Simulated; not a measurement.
**ZrCu5**

```
Zr Cu
1.0
     0.00000    3.43500    3.43500
     3.43500    0.00000    3.43500
     3.43500    3.43500    0.00000
Zr Cu
1 5
Direct
  0.00000 0.00000 0.00000
  0.75000 0.75000 0.75000
  0.37500 0.87500 0.37500
  0.37500 0.37500 0.87500
  0.37500 0.37500 0.37500
  0.87500 0.37500 0.37500
```

Atoms are numbered in the order listed.

The conventional cell has a = 6.870 Å, b = 6.870 Å, c = 6.870 Å, α = 90.00°, β = 90.00°, γ = 90.00°. Zr (atom 1) has 16 Cu at 2.85 to 2.97 Å as nearest neighbours. Cu (atom 2) is surrounded by 12 Cu at 2.85 Å and 4 Zr at 2.97 Å. Around Cu (atom 3) lie 6 Cu at 2.43 Å.

The cell is COD entry 1524372, as deposited and not checked against the literature; nothing was relaxed. Its inner coordinates are ideal values, not refined ones.

Spin polarisation is left out, and whether a magnetic state lies lower isn't shown here.

Levels of theory: DFT, PBE, all-electron LAPW, scalar-relativistic; DFT, PBE, PAW with the program's default frozen-core files, scalar-relativistic.

For LAPW: a Γ-centred 7×7×7 k mesh, Fermi–Dirac smearing of 0.08 eV, basis error target 0.5 meV/atom, no spin polarisation. PAW takes a cutoff of 420 eV at this cell. The runs share mesh, smearing and spin set-up. Values come from LAPW unless marked.

```yaml
Pressure_at_this_cell: 1.90 GPa
Band_gap: "none: with an odd electron count and no spin polarisation the bands can't all be full, a metal in this set-up (spin order or a larger cell could open a gap)"
Largest_force: 0.259 eV/Å on Cu3
Density_of_states_at_the_Fermi_level_0.2_eV_bin: 4.84 states/eV per cell
Löwdin_charges_with_0.98_e_of_the_cell_spilling_out_of_the_atomic_basis_so_their_sizes_and_signs_hang_on_that_basis: Zr1 -0.27, Cu2 0.30, Cu3 0.24 e
Bader_charges_from_the_PAW_run: Zr1 +1.53, Cu2 -0.21, Cu3 -0.33 e
Volume_per_atom: 13.51 Å³
```

Of two timed runs behind this (inputs of 6 atoms), the shorter took 40 s of wall time and the longer 3 min, on 2 threads of Arm Neoverse V1. Launch command: `dft run input.yaml --threads 2 --pin off --max-ram 6144MiB --backend cpu --events-out ev --progress --plain --runs-dir out`. The hosts were shared, so the times are rough. The program was a development build.
